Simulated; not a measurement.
## NbAl3: how the energy converges with the cutoff

NbAl3, P1, a = 5.085 Å, b = 5.068 Å, c = 5.066 Å, α, β, γ = 135.2°, 135.3°, 64.9°. The program: PBE, PAW, cutoff varied, Γ-centred 8×8×10 mesh on 4 atoms, Gaussian smearing 0.10 eV; no spin polarisation. Single points at one geometry with displaced atoms, the cutoff alone changed; ΔE is the energy at zero smearing over the run at 600 eV. The runs up to 350 eV lie under the cutoff recommended for these PAW datasets.

```
cutoff (eV)  ΔE (meV/atom)
        200         837.84
        250         174.85
        300          32.64
        350           6.50
        420              ?
```

Question: Assume ΔE falls exponentially with the cutoff, fit y = ln ΔE against x, the cutoff in eV, to the other rows, and predict the missing value.

Answer: y = 6.731, 5.164, 3.486, 1.872. Means x = 275.0, y = 4.3133; Σ(Δx)² = 12500, ΣΔxΔy = -406.4; the slope is their ratio. y = 13.25 − 0.03251 x, a factor of ten per 71 eV. At 420 eV this gives ΔE = 0.67 meV/atom. The run gave 0.52, a ratio of 1.29. The decay is steady over these rows.

Timing: 6 of the runs behind this (PBE single point; inputs of 4 atoms) needed 6.8 to 24 s of wall time each (median 12 s), on 2 threads (processor not recorded). The program was a development build.
